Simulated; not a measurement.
**CsHgCl3: checking dH/dP = V**

The calculation used DFT PBE, scalar-relativistic, plane waves, PAW. (420 eV cutoff, 8×8×8 k-mesh, Gaussian smearing of 0.10 eV, no spin polarisation)

Reference structure (relaxed):

```
Cs Hg Cl
1.0
     5.39595    0.00000    0.00000
     0.00000    5.39595    0.00000
     0.00000    0.00000    5.39595
Cs Hg Cl
1 1 3
Cartesian
  0.0000 0.0000 0.0000
  2.6980 2.6980 2.6980
  0.0000 2.6980 2.6980
  2.6980 0.0000 2.6980
  2.6980 2.6980 0.0000
```

Cell and atoms were relaxed at each target pressure within the start's symmetry (Pm-3m), at zero temperature; other phases can be more stable under pressure. H = E + PV with P the target; E is the free energy at the smearing used, whose derivative the pressure is, per atom and counted from zero pressure.

Spin–orbit coupling is left out, which can shift energies with elements as heavy as these.

| P (GPa) | V (Å³/atom) | E − E0 (meV) | H − H0 (meV) |
| --- | --- | --- | --- |
| 0 | 31.422 | 0.0 | 0.0 |
| 3 | 28.817 | 22.6 | 562.2 |
| 8 | 26.234 | 108.1 | 1418.0 |
| 15 | 23.981 | 266.0 | 2511.2 |
| 30 | 21.140 | 651.6 | 4610.0 |
| 60 | 18.154 | 1458.8 | 8257.1 |

Task: Thermodynamics gives dH/dP = V along a relaxed path. Integrate V over P by the trapezoid rule and compare with the computed enthalpies.

Result: With 1 eV/Å³ = 160.22 GPa, each step adds the mean volume times ΔP / 160.22:
| P (GPa) | ∫V dP (meV) | H − H0 (meV) | difference (meV) |
| --- | --- | --- | --- |
| 3 | 564.0 | 562.2 | 1.8 |
| 8 | 1423.0 | 1418.0 | 5.0 |
| 15 | 2519.9 | 2511.2 | 8.8 |
| 30 | 4632.1 | 4610.0 | 22.1 |
| 60 | 8310.9 | 8257.1 | 53.8 |

V(P) curves upward, so the trapezoid rule runs high; integrating a smooth curve through the same points puts that excess at about 54.0 meV at 60 GPa, against the 53.8 meV found.

Task: At 60 GPa, how much of the enthalpy change is stored energy and how much is the PV term?

Result: E rises by 1459 meV/atom and PV is 60 × 18.154 / 160.22 = 6798 meV/atom, so PV makes 82 % of ΔH. So between rival structures at high pressure a small difference in volume can outweigh the difference in energy: 1 % of this volume is worth 68.0 meV/atom at this pressure.

Task: What bulk modulus do the lowest pressures give?

Result: From the pressures that the runs reached, -3.01 GPa (37.201 Å³) and 3.03 GPa (28.817 Å³), B = −ΔP/Δln V = 6.04 / 0.2554 = 24 GPa, a mean over that range.

Symmetry holds off the tilts and polar distortions that many cubic perovskites undergo.

Timing: 7 of the runs behind this (inputs of 5 atoms) took 27 to 45 s of wall time each (median 35 s), on one thread of Intel Xeon Platinum 8375C (Ice Lake). Among them: PBE cell relaxation, 36 s. Launch command: `dft run input.yaml --threads 1 --pin off --max-ram 2560MiB --backend cpu --events-out ev --progress --plain --runs-dir out`. The hosts were shared, and the program was a development build.
